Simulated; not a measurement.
## YIn₃: 20 steps of 3.0 fs from 1200 K

Level of theory: DFT, PBE, all-electron LAPW, scalar-relativistic.

Command: `dft run input.yaml --threads 2 --pin off --max-ram 6144MiB --backend cpu --events-out ev --progress --plain --runs-dir out` The run took 11 min on 2 threads of Arm Neoverse V1, with other jobs on the host, peak memory 0.63 GiB.

```yaml
crystal:
  lattice:
    - [4.6, 0.0, 0.0]
    - [0.0, 4.6, 0.0]
    - [0.0, 0.0, 4.6]
  atoms:
    - { symbol: "Y", position: [0.0, 0.0, 0.0] }
    - { symbol: In, position: [0.0, 0.5, 0.5] }
    - { symbol: In, position: [0.5, 0.0, 0.5] }
    - { symbol: In, position: [0.5, 0.5, 0.0] }
kpoints:
  mp_grid: { grid: [4, 4, 4] }
scf:
  occupations: { method: fermi_dirac, width: 0.08 }
hamiltonian:
  xc: pbe
  pseudopotentials: { kind: all_electron, lapw: { basis_error: 0.001 } }
output:
  forces: true
  stress: true
md:
  timestep: 3.0
  n_steps: 20
  ensemble: nve
  temperature: 1200
  initial_velocities: maxwell_boltzmann
  seed: 363126
```

Spin–orbit coupling is left out, though it moves levels of the heavy atoms by tenths of an eV or more.

The geometry is COD entry 1539399, unchecked; take it as a test cell.

Each frame lists Cartesian positions (Å) and forces (eV/Å). Free energies count from the first step, -572259.0173 eV.

Step 0 (t = 0.0 fs): E = 0.0 meV, T = 1200 K, conserved energy 0.0 meV

```
Y     0.0000    0.0000    0.0000     0.000   0.000   0.000
In    0.0000    2.3000    2.3000     0.000   0.000   0.000
In    2.3000    0.0000    2.3000     0.000   0.000   0.000
In    2.3000    2.3000    0.0000     0.000   0.000   0.000
```

Step 1 (t = 3.0 fs): E = +1.6 meV, T = 1196 K, conserved energy 0.0 meV

```
Y     0.0025   -0.0022   -0.0052    -0.042   0.005   0.039
In    0.0063    2.2917    2.3155    -0.034   0.034  -0.076
In    2.2904    0.0040    2.2868     0.060  -0.016   0.039
In    2.3014    2.3060    0.0018     0.016  -0.023  -0.001
```

Step 2 (t = 6.0 fs): E = +6.5 meV, T = 1183 K, conserved energy 0.0 meV

```
Y     0.0049   -0.0044   -0.0104    -0.084   0.011   0.077
In    0.0126    2.2834    2.3309    -0.068   0.068  -0.152
In    2.2808    0.0080    2.2736     0.120  -0.032   0.077
In    2.3028    2.3120    0.0036     0.032  -0.047  -0.002
```

Step 3 (t = 9.0 fs): E = +14.6 meV, T = 1162 K, conserved energy 0.0 meV

```
Y     0.0073   -0.0066   -0.0156    -0.125   0.015   0.114
In    0.0188    2.2752    2.3462    -0.102   0.102  -0.228
In    2.2713    0.0120    2.2604     0.180  -0.048   0.116
In    2.3043    2.3179    0.0054     0.047  -0.070  -0.003
```

Step 4 (t = 12.0 fs): E = +25.7 meV, T = 1134 K, conserved energy 0.0 meV

```
Y     0.0095   -0.0088   -0.0206    -0.165   0.020   0.151
In    0.0250    2.2671    2.3614    -0.135   0.137  -0.302
In    2.2619    0.0159    2.2474     0.238  -0.064   0.155
In    2.3058    2.3238    0.0072     0.062  -0.093  -0.004
```

Step 5 (t = 15.0 fs): E = +39.6 meV, T = 1098 K, conserved energy 0.0 meV

```
Y     0.0116   -0.0110   -0.0255    -0.204   0.023   0.186
In    0.0310    2.2591    2.3763    -0.167   0.172  -0.375
In    2.2527    0.0198    2.2344     0.295  -0.080   0.195
In    2.3073    2.3297    0.0090     0.076  -0.116  -0.005
```

Step 6 (t = 18.0 fs): E = +56.3 meV, T = 1055 K, conserved energy +0.1 meV

```
Y     0.0135   -0.0131   -0.0302    -0.240   0.026   0.219
In    0.0369    2.2511    2.3909    -0.199   0.208  -0.446
In    2.2437    0.0236    2.2216     0.350  -0.095   0.235
In    2.3089    2.3354    0.0108     0.089  -0.138  -0.007
```

Step 7 (t = 21.0 fs): E = +75.3 meV, T = 1006 K, conserved energy +0.1 meV

```
Y     0.0151   -0.0153   -0.0346    -0.275   0.028   0.250
In    0.0427    2.2434    2.4052    -0.229   0.244  -0.515
In    2.2350    0.0274    2.2090     0.404  -0.111   0.275
In    2.3106    2.3410    0.0126     0.100  -0.161  -0.010
```

Step 8 (t = 24.0 fs): E = +96.3 meV, T = 952 K, conserved energy +0.1 meV

```
Y     0.0165   -0.0174   -0.0389    -0.307   0.028   0.279
In    0.0483    2.2358    2.4192    -0.259   0.280  -0.581
In    2.2266    0.0311    2.1966     0.455  -0.126   0.315
In    2.3123    2.3465    0.0144     0.110  -0.182  -0.012
```

Step 9 (t = 27.0 fs): E = +119.1 meV, T = 894 K, conserved energy +0.1 meV

```
Y     0.0176   -0.0194   -0.0428    -0.336   0.028   0.305
In    0.0537    2.2285    2.4326    -0.287   0.317  -0.645
In    2.2186    0.0346    2.1844     0.504  -0.141   0.356
In    2.3141    2.3519    0.0161     0.119  -0.204  -0.015
```

Step 10 (t = 30.0 fs): E = +143.2 meV, T = 831 K, conserved energy +0.1 meV

```
Y     0.0183   -0.0215   -0.0465    -0.362   0.027   0.328
In    0.0589    2.2214    2.4456    -0.313   0.354  -0.706
In    2.2109    0.0381    2.1725     0.550  -0.156   0.397
In    2.3160    2.3571    0.0179     0.125  -0.225  -0.019
```

Step 11 (t = 33.0 fs): E = +168.4 meV, T = 767 K, conserved energy +0.2 meV

```
Y     0.0187   -0.0235   -0.0498    -0.384   0.026   0.349
In    0.0638    2.2145    2.4580    -0.338   0.390  -0.764
In    2.2036    0.0415    2.1609     0.592  -0.170   0.438
In    2.3180    2.3622    0.0196     0.130  -0.246  -0.023
```

Step 12 (t = 36.0 fs): E = +194.1 meV, T = 700 K, conserved energy +0.2 meV

```
Y     0.0187   -0.0255   -0.0528    -0.403   0.024   0.367
In    0.0685    2.2080    2.4699    -0.361   0.425  -0.819
In    2.1968    0.0447    2.1496     0.632  -0.183   0.479
In    2.3201    2.3670    0.0213     0.132  -0.266  -0.028
```

Step 13 (t = 39.0 fs): E = +220.2 meV, T = 633 K, conserved energy +0.2 meV

```
Y     0.0183   -0.0274   -0.0555    -0.418   0.022   0.382
In    0.0730    2.2018    2.4812    -0.382   0.460  -0.869
In    2.1905    0.0478    2.1387     0.668  -0.196   0.520
In    2.3223    2.3717    0.0231     0.132  -0.286  -0.033
```

Step 14 (t = 42.0 fs): E = +246.0 meV, T = 567 K, conserved energy +0.2 meV

```
Y     0.0175   -0.0294   -0.0577    -0.429   0.020   0.394
In    0.0771    2.1959    2.4918    -0.400   0.493  -0.916
In    2.1847    0.0507    2.1282     0.700  -0.207   0.560
In    2.3246    2.3762    0.0247     0.129  -0.306  -0.039
```

Step 15 (t = 45.0 fs): E = +271.2 meV, T = 502 K, conserved energy +0.3 meV

```
Y     0.0163   -0.0313   -0.0596    -0.436   0.018   0.403
In    0.0809    2.1904    2.5017    -0.417   0.525  -0.959
In    2.1794    0.0535    2.1181     0.729  -0.218   0.601
In    2.3270    2.3804    0.0264     0.124  -0.325  -0.045
```

Step 16 (t = 48.0 fs): E = +295.5 meV, T = 439 K, conserved energy +0.3 meV

```
Y     0.0147   -0.0332   -0.0611    -0.438   0.017   0.409
In    0.0844    2.1853    2.5108    -0.430   0.554  -0.998
In    2.1746    0.0561    2.1085     0.753  -0.227   0.640
In    2.3295    2.3843    0.0280     0.116  -0.344  -0.051
```

Step 17 (t = 51.0 fs): E = +318.6 meV, T = 380 K, conserved energy +0.3 meV

```
Y     0.0127   -0.0351   -0.0622    -0.436   0.017   0.412
In    0.0876    2.1806    2.5192    -0.442   0.580  -1.033
In    2.1705    0.0585    2.0993     0.773  -0.235   0.678
In    2.3321    2.3880    0.0296     0.105  -0.362  -0.058
```

Step 18 (t = 54.0 fs): E = +340.1 meV, T = 324 K, conserved energy +0.3 meV

```
Y     0.0102   -0.0369   -0.0629    -0.429   0.018   0.412
In    0.0905    2.1763    2.5269    -0.450   0.604  -1.063
In    2.1669    0.0608    2.0907     0.788  -0.242   0.715
In    2.3348    2.3915    0.0311     0.091  -0.379  -0.065
```

Step 19 (t = 57.0 fs): E = +359.8 meV, T = 274 K, conserved energy +0.3 meV

```
Y     0.0073   -0.0388   -0.0632    -0.417   0.020   0.409
In    0.0930    2.1725    2.5337    -0.457   0.624  -1.088
In    2.1639    0.0629    2.0826     0.799  -0.248   0.751
In    2.3375    2.3946    0.0326     0.075  -0.396  -0.073
```

Step 20 (t = 60.0 fs): E = +377.4 meV, T = 228 K, conserved energy +0.3 meV

```
Y     0.0040   -0.0406   -0.0630    -0.401   0.024   0.404
In    0.0952    2.1692    2.5397    -0.460   0.641  -1.109
In    2.1615    0.0648    2.0751     0.805  -0.252   0.786
In    2.3403    2.3975    0.0340     0.056  -0.413  -0.081
```

Task: What is the mean temperature over the last 11 frames?

Result: 513 K; so short a run of so small a cell isn't equilibrated.
